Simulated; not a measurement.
**TiO: how the settings move a single-point run**

Aim: see which settings change the result for TiO, by how much, and at what cost.

Program: an electronic-structure code. Level of theory: reference: DFT, PBE, all-electron LAPW, scalar-relativistic. These are calculated values, not measurements.

### 1 The starting structure

It takes space group Fm-3m (No. 225, cubic). The conventional cell has a = 4.293 Å, b = 4.293 Å, c = 4.293 Å, α = 90.00°, β = 90.00°, γ = 90.00°. Ti (site symmetry m-3m) has 6 O at 2.15 Å as nearest neighbours. O (site symmetry m-3m) is surrounded by 6 Ti at 2.15 Å.

As a file:

```
CELL_PARAMETERS angstrom
0.00000 2.14650 2.14650
2.14650 0.00000 2.14650
2.14650 2.14650 0.00000
ATOMIC_POSITIONS crystal
Ti 0.00000 0.00000 0.00000
O 0.50000 0.50000 0.50000
```

### 2 The reference run

input.yaml

```yaml
crystal:
  lattice:
    - [0.0, 2.1465, 2.1465]
    - [2.1465, 0.0, 2.1465]
    - [2.1465, 2.1465, 0.0]
  atoms:
    - { symbol: Ti, position: [0.0, 0.0, 0.0] }
    - { symbol: O, position: [0.5, 0.5, 0.5] }
kpoints:
  mp_grid: { grid: [16, 16, 16] }
  band_path:
    path:
      - [0.0, 0.0, 0.0]
      - [0.5, 0.0, 0.5]
      - [0.625, 0.25, 0.625]
      - [0.375, 0.375, 0.75]
      - [0.0, 0.0, 0.0]
      - [0.5, 0.5, 0.5]
      - [0.5, 0.25, 0.75]
      - [0.5, 0.0, 0.5]
    npoints: 14
scf:
  occupations: { method: fermi_dirac, width: 0.08 }
hamiltonian:
  xc: pbe
  pseudopotentials: { kind: all_electron, lapw: { basis_error: 0.0005 } }
output:
  forces: true
  stress: true
  eigenvalues: true
  fatbands: true
  populations: true
  dos: { projected: true, de: 0.2, e_range: [-14, 8] }
```

On the command line:

```sh
$ dft run input.yaml --threads 1 --pin off --max-ram 2048MiB --backend cpu --events-out ev --progress --plain --runs-dir out
```

From the output:

```text
[...]
Basis set: ecut = 371.5435467615819 eV, 331 PW (Γ), exchange–correlation at level 2
[...]
k-points: 145 of 4096
[...]
SCF iter   1: F=—  HF=-25284.891670 eV  |F-HF|=—  |Δ(HF+E_count)|=         —  Δρ=9.40e-2  dr2=1.93e0  ethr=6.90e-3  ⟨swp⟩=2.0  Hψ=30191  notcnv=0
[...]
preconditioner: auto → none  [metal: Δε(μ)=0.023 eV  Ē_g=16.962 eV  σ=0.080 eV  W_gap=0.07  n_scr=8 (ndim 8)  ℏωp=26.4 eV  f_vac=0.000  D(μ)=1.18/eV (n_scr^D=14)  sad-step TF]
[...]
SCF iter   2: F=—  HF=-25283.970144 eV  |F-HF|=—  |Δ(HF+E_count)|=   9.22e-1  Δρ=1.63e-2  dr2=2.27e-2  ethr=8.13e-5  ⟨swp⟩=2.0  Hψ=15679  notcnv=0
[...]
SCF iter   7: F=—  HF=-25283.810661 eV  |F-HF|=—  |Δ(HF+E_count)|=   1.07e-5  Δρ=7.73e-5  dr2=1.29e-6  ethr=1.80e-7  ⟨swp⟩=2.0  Hψ=8679  notcnv=0
SCF iter   8: F=-25283.810660 eV  HF=-25283.810660 eV  |F-HF|=2.33e-9  |Δ(HF+E_count)|=   5.09e-7  Δρ=3.51e-6  dr2=2.26e-9  ethr=4.62e-9  ⟨swp⟩=2.0  Hψ=8679  notcnv=0
[...]
SCF converged after 8 iterations
Free energy (F): -25283.810660 eV
[...]
E sigma→0 (E₀):  -25283.796766 eV
[...]
Fermi energy:    17.710875 eV
[...]
  P = ⅓ Tr σ = -1.7058 GPa (-17.058 kbar)
[...]
```

Run time: 65 s. Hardware: 1 thread of Arm Neoverse N1, shared host.

### 3 Variant: occupations.method methfessel_paxton, occupations.width 0.01, hubbard.sites [{species: Ti, l: d, u_eff: 8.0}], hubbard.double_counting fll

input.yaml, as its differences from that of step 2:

```diff
@@ -22,3 +22,3 @@
 scf:
-  occupations: { method: fermi_dirac, width: 0.08 }
+  occupations: { method: methfessel_paxton, width: 0.01 }
 hamiltonian:
@@ -26,2 +26,3 @@
   pseudopotentials: { kind: all_electron, lapw: { basis_error: 0.0005 } }
+  hubbard: { sites: [{ species: Ti, l: d, u_eff: 8.0 }], double_counting: fll }
 output:
@@ -30,4 +31,2 @@
   eigenvalues: true
-  fatbands: true
   populations: true
-  dos: { projected: true, de: 0.2, e_range: [-14, 8] }
```

On the command line:

```sh
$ dft run input.yaml --threads 1 --pin off --max-ram 2048MiB --backend cpu --events-out ev --progress --plain --runs-dir out
```

What it wrote, cut to the lines that bear on the results:

```text
Ti: projections on atomic orbitals take those of the free atom 1s2 2s2 2p6 3s2 3p6 3d2 4s2, of charge +0.00 (hamiltonian.pseudopotentials.projection_atoms)
O: projections on atomic orbitals take those of the free atom 1s2 2s2 2p4, of charge +0.00 (hamiltonian.pseudopotentials.projection_atoms)
LAPW: plane waves up to 9.875 Å⁻¹, error target 5.0e-4 eV per atom; small_component_spin mean_spin; O in spheres of 0.990 Å, 8 of its electrons in bands, Dirac shells []; Ti in spheres of 1.157 Å, 20 of its electrons in bands, Dirac shells []
[...]
Pseudopotentials: kind: all_electron
Pseudopotential: Ti, LAPW, valence charge 20, Koelling and Harmon's equation, gaussian nucleus
Pseudopotential: O, LAPW, valence charge 8, Koelling and Harmon's equation, gaussian nucleus
Functional definition: PBE
[...]
Crystal: 2 atoms, lattice volume = 19.780 Å³
Basis set: ecut = 371.5435467615819 eV, 331 PW (Γ), exchange–correlation at level 2
Bands: 18, of which v1, the nominal top of the filled ones, is band 14 counted from 1 (13 counted from 0)
Symmetry: 48 space group operations
Space group: Fm-3m (ITA 225), of the structure as read, at distance tolerance 2.7e-5 Å
k-points: 145 of 4096
[...]
SCF iter   1: F=—  HF=-25277.516506 eV  |F-HF|=—  |Δ(HF+E_count)|=         —  Δρ=1.19e-1  dr2=3.18e0  ethr=1.14e-2  ⟨swp⟩=2.0  Hψ=16389  notcnv=0
[...]
the basis was enlarged: its passes take 808.0 KiB over the memory plan, 1 of 1 planned eigensolver slots
[...]
SCF iter   9: F=-25276.232179 eV  HF=-25276.232179 eV  |F-HF|=1.66e-9  |Δ(HF+E_count)|=   2.03e-7  S|Δr|=    0.00e0  Δρ=2.75e-6  dr2=1.63e-9  ethr=6.44e-9  ⟨swp⟩=2.0  Hψ=7850  notcnv=0
[...]
NSCF: frozen V_eff on 99 k-points
SCF converged after 9 iterations
Stability not checked: this state was not tested for a lower state beside it, because cold or Methfessel-Paxton smearing, or corrected tetrahedra, fill the levels in a way that the test cannot read (fill_not_monotonic; see scf.lower_state_search)
Free energy (F): -25276.232179 eV
[...]
E sigma→0 (E₀):  -25276.232165 eV
Entropy (-TS):   -0.000057 eV (-0.028 meV/atom)
Fermi energy:    18.374567 eV
[...]
--- Forces (eV/Å), atoms counted from 1 ---
  atom   1  Ti    -0.00000000     0.00000000    -0.00000000
  atom   2  O      0.00000000    -0.00000000    -0.00000000
[...]
--- Stress (GPa, compression-positive) ---
       11.688387       0.000000       0.000000
        0.000000      11.688387       0.000000
        0.000000       0.000000      11.688387
  P = ⅓ Tr σ = 11.6884 GPa (116.884 kbar)
--- Band table (eV; the first three rows and the last of 145) ---
  k-point 0: bands = ["-515.0884", "-490.1687", "-422.3672", "-422.3672", "-422.3672", "-40.9074", "-16.9351", "-16.9351", "-16.9351", "-4.0708", "12.6315", "12.6315", "12.6315", "17.3660", "17.3660", "17.3660", "18.5086", "20.6385"]
[...]
Occupation matrices written to <dir>
--- Löwdin populations: 2 sites ---
  site symbol       q [e]
     0     Ti     21.0731
     1      O      8.8441
  spilling = 0.002761 (of n_electrons = 30.000000)
```

It took 61 s on 1 thread of Arm Neoverse N1, shared host.

Changing the smearing and Hubbard U moves the energy by +3.78 eV/atom (σ→0 values), and the pressure goes from -1.7 to 11.7 GPa. The U term adds an energy of its own, so the shift says nothing about which run is better.

### 4 Comparison

| run | ending | energy change | pressure (GPa) | gap (eV) | force (eV/Å) | cycles | time |
| --- | --- | --- | --- | --- | --- | --- | --- |
| reference | converged | 0 | -1.7 | 0.00 | 0.00 | 8 | 65 s |
| 1: occupations.method methfessel_paxton, occupations.width 0.01, hubbard.sites [{species: Ti, l: d, u_eff: 8.0}], hubbard.double_counting fll | converged | +3.78 eV/atom (σ→0) (U changed: no physical gain or loss) | 11.7 | 0.00 | 0.00 | 9 | 61 s |

Times don't compare one to one where runs were asked for different outputs or read a saved state (see the inputs); cycles may leave out searches for a lower state.

Residual by cycle in the longest SCF loop of each run; runs are numbered as in the table. The quantity is the density residual dr2, in eV.

```csv
cycle,reference,run 1
1,1.93,3.18
2,0.0227,1.38
3,0.0496,0.0716
4,0.00553,0.0513
5,7.2e-4,0.00868
6,5.1e-5,4.1e-4
7,1.3e-6,1.4e-5
8,2.3e-9,1.8e-6
9,-,1.6e-9
```

What this shows: Changing the smearing and Hubbard U moves the energy by +3.78 eV/atom (σ→0 values), and the pressure goes from -1.7 to 11.7 GPa. The U term adds an energy of its own, so the shift says nothing about which run is better. A changed U is a change of model: its shifts are not errors of convergence. The reference has no spin polarisation; with Ti present, a magnetic state may lie lower.
